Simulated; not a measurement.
## FeO2: the effect of functional

FeO2:

```
Fe O
1.0
     1.50576    0.86935    4.95373
    -1.50576    0.86935    4.95373
     0.00000   -1.73870    4.95373
Fe O
1 2
Direct
  0.50000 0.50000 0.50000
  0.23208 0.23208 0.23208
  0.76792 0.76792 0.76792
```

The cell comes from a database or a generator and needn't be the stable form of this composition.

The cell isn't the ideal one: volume scaled by 1.02.

Alike in all runs:

| Item | Value |
| --- | --- |
| Program | unnamed code |
| Task | single point |
| Potentials or basis | all-electron LAPW, scalar-relativistic |
| Cutoff | 382 eV (chosen from the basis error) |
| Basis error allowed | 0.002 eV/atom |
| k mesh | 10 × 10 × 10 |
| Occupations | fermi-dirac, width 0.05 eV |
| Spin | collinear spin, ferromagnetic start |
| Starting moments | [3.0, 0.0, 0.0] μB |

**Question.** One run gave: pressure -30.8 GPa; moment 2.00 μB. Which functional did it use?
A. LDA
B. PBEsol
C. r2SCAN

**Answer.** A.

```csv
functional,pressure (GPa),moment (μB)
LDA,-30.8,2.00
PBEsol,-26.1,2.00
r2SCAN,-12.8,4.00
```

Caveats: a cell with one magnetic atom can't hold antiferromagnetic order, which such compounds often take.

Wall time of the runs with 3 atoms in the input: LDA single point, 16 s; PBEsol single point, 19 s; r2SCAN single point, 20 s. They ran on 4 threads of Intel Xeon Platinum 8488C (Sapphire Rapids). This isn't a like-for-like benchmark. The hosts were shared, and the program was a development build.
